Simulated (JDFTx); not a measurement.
The system is ScS.

```
Sc S
1.0
     0.00000    2.58300    2.58300
     2.58300    0.00000    2.58300
     2.58300    2.58300    0.00000
Sc S
1 1
Direct
  0.50000 0.50000 0.50000
  0.00000 0.00000 0.00000
```

```yaml
Program: JDFTx 1.7.0 (patched build)
Task: single point
Functional: PBE
Potentials_or_basis: PseudoDojo-SR-PBE-0.5-standard
Cutoff: 1061 eV
Density_cutoff: 4245 eV
k_mesh: 9 × 9 × 9
Occupations: fermi-dirac, width 0.05 eV
Spin: no spin polarisation
```

On this cell: pressure 3.1 GPa; largest force zero by symmetry; band gap on the k mesh none (metal or under the smearing width).

The same run follows on a disturbed copy (atoms moved at random, drawn with an rms of 0.05 Å):

```
CELL_PARAMETERS angstrom
0.00000 2.58300 2.58300
2.58300 0.00000 2.58300
2.58300 2.58300 0.00000
ATOMIC_POSITIONS crystal
Sc 0.49778 0.50233 0.51503
S 0.99759 0.00678 0.99349
```

Q: What does the disturbed cell give?

A: The energy (extrapolated to zero smearing) moves by +9.4 meV/atom; pressure 3.4 GPa; largest force 0.519 eV/Å; band gap on the k mesh none (metal or under the smearing width).

Forces in eV/Å, atoms in the order of the input:
```
Sc  -0.316 -0.404  0.078
S    0.316  0.403 -0.078
```

Stress tensor (GPa, compression positive):
```
 3.40 -0.07  0.02
-0.07  3.63  0.02
 0.02  0.02  3.03
```

Caveats: forces may be off by hundredths of an eV/Å (some runs).

Time and hardware: of two timed runs behind this (PBE single point; inputs of 2 atoms), the shorter took 52 s of wall time and the longer 9.8 min, on one thread of Arm Neoverse V2. Launch command: `jdftx -c 1 -i ScS.in -o ScS.out`. The hosts were shared, so the times are rough.
